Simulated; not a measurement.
TaF3:

```xyz
4
Lattice="3.9012 0.0000 0.0000 0.0000 3.9012 0.0000 0.0000 0.0000 3.9012" Properties=species:S:1:pos:R:3 pbc="T T T"
Ta    0.0000    0.0000    0.0000
F     0.0000    0.0000    1.9506
F     0.0000    1.9506    0.0000
F     1.9506    0.0000    0.0000
```

Base run:

| Property | Result |
| --- | --- |
| Program | unnamed code |
| Functional | PBE |
| Potentials or basis | PseudoDojo standard (PBE files) |
| Cutoff | 1143 eV |
| Density cutoff | 4572 eV |
| k mesh | 7 × 7 × 7 |
| Occupations | fermi-dirac, width 0.05 eV |
| Spin | no spin polarisation |

Its results: band gap on the k mesh none (metal or under the smearing width); pressure 24.7 GPa.

**Question.** The run is repeated on the same cell with these changes: potentials or basis from PseudoDojo standard (PBE files) to built-in PAW; cutoff from 1143 eV to 420 eV (not typed: the program's choice for these potentials); k mesh from 7 × 7 × 7 to 4 × 4 × 4. What comes out?

**Answer.** Band gap on the k mesh none (metal or under the smearing width); pressure 25.7 GPa.

Caveats: some runs use coarse meshes; so large a pressure means that the cell lies far from this level's equilibrium, or that cutoff or potentials fall short; spin-orbit coupling is left out, which moves the levels of the heavy elements (some runs).

Wall times with 4 atoms in the input: PBE single point, 0.81 s; PBE band structure, 8.9 s. They ran on 2 threads of Intel Xeon at 2.7 GHz. Launch command: `dft run input.yaml --threads 2 --pin off --max-ram 5632MiB --backend cpu --events-out ev --progress --plain --runs-dir out`. The times give a sense of scale, and aren't a controlled comparison. The hosts were shared with other jobs. The program was a development build.
